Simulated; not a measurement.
The system is ZrSiTe.

```xyz
6
Lattice="3.6900 0.0000 0.0000 0.0000 3.6900 0.0000 0.0000 0.0000 9.5600" Properties=species:S:1:pos:R:3 pbc="T T T"
Te    1.8450    0.0000    3.4416
Te    0.0000    1.8450    6.1184
Zr    1.8450    0.0000    7.3612
Zr    0.0000    1.8450    2.1988
Si    1.8450    1.8450    0.0000
Si    0.0000    0.0000    0.0000
```

```yaml
Program: an electronic-structure code
Task: single point
Functional: PBE
Potentials_or_basis: built-in PAW
Cutoff: "420 eV (not typed: the program's choice for these potentials)"
k_mesh: 7 × 7 × 3
Occupations: fermi-dirac, width 0.05 eV
Spin: no spin polarisation
```

On this cell: pressure 0.9 GPa; largest force 1.087 eV/Å; band gap on the k mesh none (metal or under the smearing width).

The same run follows on a disturbed copy (atoms moved at random, drawn with an rms of 0.05 Å):

```
CELL_PARAMETERS angstrom
3.69000 0.00000 0.00000
0.00000 3.69000 0.00000
0.00000 0.00000 9.56000
ATOMIC_POSITIONS crystal
Te 0.49235 0.00952 0.36496
Te 0.00425 0.49458 0.63492
Zr 0.50381 0.98454 0.76614
Zr 0.00385 0.51247 0.22349
Si 0.49555 0.50662 0.99815
Si 0.99555 0.00787 0.99869
```

What changes?

The energy (extrapolated to zero smearing) moves by +0.9 meV/atom; pressure 0.4 GPa; largest force 1.149 eV/Å; band gap on the k mesh none (metal or under the smearing width).

Forces on the atoms (eV/Å):
```
Te   0.283  0.019 -0.263
Te  -0.047 -0.206 -0.122
Zr  -0.059  0.493  1.036
Zr  -0.331 -0.162 -0.281
Si   0.072 -0.062 -0.158
Si   0.081 -0.082 -0.213
```

Stress tensor (GPa, compression positive):
```
 1.29  0.02  0.31
 0.02  1.35 -0.40
 0.31 -0.40 -1.33
```

Caveats: forces of over 1 eV/Å show positions far from the minimum, so gaps and moduli don't describe the material at rest (some runs).

Time and hardware: of two timed runs behind this (PBE single point; inputs of 6 atoms), the shorter took 6.7 s of wall time and the longer 22 s, on 2 threads of Intel Xeon at 2.7 GHz. Launch command: `dft run input.yaml --threads 2 --pin off --max-ram 5120MiB --backend cpu --events-out ev --progress --plain --runs-dir out`. The hosts were shared, and the program was a development build.
